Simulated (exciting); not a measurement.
Write the native input for exciting sodium that does the following.

| Item | Value |
| --- | --- |
| Task | single point |
| Functional | PBEsol |
| Potentials or basis | all-electron LAPW+lo, shipped species files, valence relativity iora* |
| rgkmax | 9 |
| k mesh | 7 × 7 × 7 |
| Occupations | fermi-dirac, width 0.05 eV |
| Spin | no spin polarisation |
| gmaxvr (cutoff of density and potential) | 14 1/bohr |
| lmaxapw (and lmaxmat) | 10 |
| lmaxvr | 8 |
| nempty | 30 |
| Valence relativity | iora* |
| epsengy | 1e-05 Ha |
| epspot | 1e-05 Ha |
| maxscl | 60 |
| Muffin-tin radii | Rh 2.3, Ti 2.0 bohr |

Crystal: TiRh3.

```xyz
4
Lattice="3.8220 0.0000 0.0000 0.0000 3.8220 0.0000 0.0000 0.0000 3.8220" Properties=species:S:1:pos:R:3 pbc="T T T"
Rh    1.9110    1.9110    0.0000
Rh    1.9110    0.0000    1.9110
Rh    0.0000    1.9110    1.9110
Ti    0.0000    0.0000    0.0000
```

The input as run:

input.xml

```xml
<input>
  <title>TiRh3</title>
  <structure speciespath="./" tshift="false">
    <crystal scale="1">
      <basevect>7.222533248320 0.000000000000 0.000000000000</basevect>
      <basevect>0.000000000000 7.222533248320 0.000000000000</basevect>
      <basevect>0.000000000000 0.000000000000 7.222533248320</basevect>
    </crystal>
    <species speciesfile="Rh.xml" rmt="2.3">
      <atom coord="0.500000000000 0.500000000000 0.000000000000"/>
      <atom coord="0.500000000000 0.000000000000 0.500000000000"/>
      <atom coord="0.000000000000 0.500000000000 0.500000000000"/>
    </species>
    <species speciesfile="Ti.xml" rmt="2">
      <atom coord="0.000000000000 0.000000000000 0.000000000000"/>
    </species>
  </structure>
  <groundstate do="fromscratch" ngridk="7 7 7" rgkmax="9" gmaxvr="14" lmaxapw="10" lmaxmat="10" lmaxvr="8" xctype="GGA_PBE_SOL" stype="Fermi Dirac" swidth="0.00183747" nempty="30" ValenceRelativity="iora*" epsengy="1e-05" epspot="1e-05" maxscl="60" tforce="true" outputlevel="normal"/>
  <properties>
    <chargedensityplot>
      <plot3d>
        <box grid="20 20 20">
          <origin coord="0 0 0"/>
          <point coord="1 0 0"/>
          <point coord="0 1 0"/>
          <point coord="0 0 1"/>
        </box>
      </plot3d>
    </chargedensityplot>
    <elfplot>
      <plot3d>
        <box grid="20 20 20">
          <origin coord="0 0 0"/>
          <point coord="1 0 0"/>
          <point coord="0 1 0"/>
          <point coord="0 0 1"/>
        </box>
      </plot3d>
    </elfplot>
    <exccplot>
      <plot3d>
        <box grid="20 20 20">
          <origin coord="0 0 0"/>
          <point coord="1 0 0"/>
          <point coord="0 1 0"/>
          <point coord="0 0 1"/>
        </box>
      </plot3d>
    </exccplot>
  </properties>
</input>
```

Potentials or basis: all-electron LAPW+lo, shipped species files, valence relativity iora*.

The run is started by

```sh
$ OMP_NUM_THREADS=1 exciting_smp
```

It gave:

| Property | Result |
| --- | --- |
| Band gap on the k mesh | none (metal or under the smearing width) |
| All electrons inside the program's atomic spheres | Rh 43.24; Ti 19.48 (radii Rh 2.3, Ti 2.0 bohr) |

Caveat: the log's total energy holds no entropy term; the free energy is that total less TS from the occupations.

Run time: 11 min on 1 thread of Intel(R) Xeon(R) Processor @ 2.50GHz (Skylake/Cascade Lake), with other jobs on the host, peak memory 0.2 GiB.
